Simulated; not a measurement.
Set up this calculation, as the native input.

```
Task                                : band structure
Functional                          : LDA
Potentials or basis                 : built-in PAW
Cutoff                              : 420 eV (not typed: the program's choice for these potentials)
k mesh                              : 7 × 7 × 4
Occupations                         : fermi-dirac, width 0.05 eV
Spin                                : collinear spin, ferromagnetic start
Starting moments                    : [1.0, 0.0, 0.0] μB
Path                                : [["G", "M", "K", "G", "A", "L", "H", "A"], ["L", "M"], ["K", "H"]]
Points for each segment of the path : 14
```

Crystal: YbI2.

```
Yb I
1.0
     4.49570    0.00000    0.00000
    -2.24785    3.89339    0.00000
     0.00000    0.00000    7.69703
Yb I
1 2
Direct
  0.00000 0.00000 0.00000
  0.66667 0.33333 0.23088
  0.33333 0.66667 0.76912
```

The cell comes from a database or a generator and needn't be the stable form of this composition.

The input as run:

input.yaml

```yaml
crystal:
  lattice:
    - [4.4956981404, 0.0, 0.0]
    - [-2.2478490702, 3.8933887973, 0.0]
    - [0.0, 0.0, 7.697032]
  atoms:
    - { symbol: Yb, position: [0.0, 0.0, 0.0], spin: 1.0 }
    - { symbol: I, position: [0.6666666667, 0.3333333333, 0.230881] }
    - { symbol: I, position: [0.3333333333, 0.6666666667, 0.769119] }
hamiltonian:
  xc: lda
  pseudopotentials: { kind: paw }
magnetization:
  spin_polarized: true
kpoints:
  mp_grid: { grid: [7, 7, 4] }
  band_path:
    path:
      - [[0.0, 0.0, 0.0], [0.5, 0.0, 0.0], [0.3333333333, 0.3333333333, 0.0], [0.0, 0.0, 0.0], [0.0, 0.0, 0.5], [0.5, 0.0, 0.5], [0.3333333333, 0.3333333333, 0.5], [0.0, 0.0, 0.5]]
      - [[0.5, 0.0, 0.5], [0.5, 0.0, 0.0]]
      - [[0.3333333333, 0.3333333333, 0.0], [0.3333333333, 0.3333333333, 0.5]]
    npoints: 14
scf:
  occupations: { method: fermi_dirac, width: 0.05 }
  n_extra_bands: 7
output:
  forces: true
  stress: true
  eigenvalues: true
  fatbands: true
```

Potentials or basis: built-in PAW.

Launch:

```sh
$ dft run input.yaml --threads 2 --pin off --max-ram 5632MiB --backend cpu --events-out ev --progress --plain --runs-dir out
```

Results of the run:

```yaml
Pressure: -2.4 GPa
Largest_force: 0.341 eV/Å
Band_gap_on_the_k_mesh: 0.92 eV, indirect (least direct gap 0.96 eV)
Band_gap_along_the_path: 0.88 eV, indirect (least direct gap 0.92 eV)
Net_moment: 0.00 μB per cell
Absolute_moment: 0.00 μB per cell
```

Caveat: spin-orbit coupling is left out, which moves the levels of the heavy elements; without U or exact exchange the f levels are misplaced, which can shift volumes; the PAW data sets come from PBE, with cores solved anew for the run's functional, which leaves a small shift of forces and pressure; the starting moments weren't kept.

It took 17 s on 2 threads of Intel(R) Xeon(R) 6975P-C (Granite Rapids) (shared host), peak memory 0.79 GiB.
